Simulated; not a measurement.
**LaTe3 (Cmcm): a single-point run**

Wanted: a converged single-point run for LaTe3 (Cmcm), and a check of what comes out. The structure is shown as the input types it.

Computed with an electronic-structure code (DFT PBE, scalar-relativistic, plane waves, PAW, unless a step's input says otherwise).

1 further run of the same task is left out (set aside as unsound or not needed).

**1. The structure to begin with**

The structure is orthorhombic, space group Cmcm (No. 63). Conventional cell: a = 4.438 Å, b = 27.878 Å, c = 4.438 Å, α = 90.00°, β = 90.00°, γ = 90.00°. La (site symmetry m2m) has 9 Te at 3.28 to 3.42 Å as nearest neighbours. Te (site symmetry m2m) is surrounded by 4 Te at 3.14 Å and 2 La at 3.42 Å. Around Te (site symmetry m2m) lie 5 La at 3.28 to 3.37 Å.

Structure file:

```xyz
8
Lattice="2.2189 -13.9389 0.0000 2.2189 13.9389 0.0000 0.0000 0.0000 4.4380" Properties=species:S:1:pos:R:3 pbc="T T T"
La    2.2189    9.1278    3.3285
La    2.2189   -9.1278    1.1095
Te    2.2189  -11.7321    3.3285
Te    2.2189   11.7321    1.1095
Te    2.2189   -2.2080    3.3285
Te    2.2189    2.2080    1.1095
Te    2.2189    5.7547    3.3285
Te    2.2189   -5.7547    1.1095
```

**2. Input and run**

The input, input.yaml:

```yaml
crystal:
  lattice:
    - [2.2188766404, -13.938935429, 0.0]
    - [2.2188766404, 13.938935429, 0.0]
    - [0.0, 0.0, 4.4380074468]
  atoms:
    - { symbol: La, position: [0.1725799192, 0.8274200808, 0.75] }
    - { symbol: La, position: [0.8274200808, 0.1725799192, 0.25] }
    - { symbol: Te, position: [0.9208391858, 0.0791608142, 0.75] }
    - { symbol: Te, position: [0.0791608142, 0.9208391858, 0.25] }
    - { symbol: Te, position: [0.5792032751, 0.4207967249, 0.75] }
    - { symbol: Te, position: [0.4207967249, 0.5792032751, 0.25] }
    - { symbol: Te, position: [0.2935741301, 0.7064258699, 0.75] }
    - { symbol: Te, position: [0.7064258699, 0.2935741301, 0.25] }
basis:
  ecutwfc: 420
  ecutrho_ratio: 2
kpoints:
  mp_grid: { grid: [6, 6, 6] }
hamiltonian:
  xc: pbe
scf:
  occupations: { method: gaussian, width: 0.05 }
  max_iter: 100
output:
  forces: true
  stress: true
```

Run with:

```bash
> dft run input.yaml --threads 4 --pin off --max-ram 8192MiB --backend cpu --events-out ev --progress --plain --runs-dir out
```

Q: Will this input give a usable result? If not, why, and what should change?

The run converged and reported no error, with warnings (cutoff below recommended). Its log warns: «basis.ecutrho_ratio = 2 (ecutrho = 840 eV) is below the records' recommended 1680 eV»

Look at the input: basis.ecutrho_ratio is 2. The risk: density grid too coarse. It still converged here, which does not make the setting sound.

Run again and compare: set basis.ecutrho_ratio to 4.

Of two timed runs behind this (inputs of 8 atoms), the shorter needed 17 s of wall time and the longer 77 s, on 4 threads of AMD EPYC 7R43 (Zen 3). For example: PBE single point, 77 s. The hosts were shared, and the program was a development build.
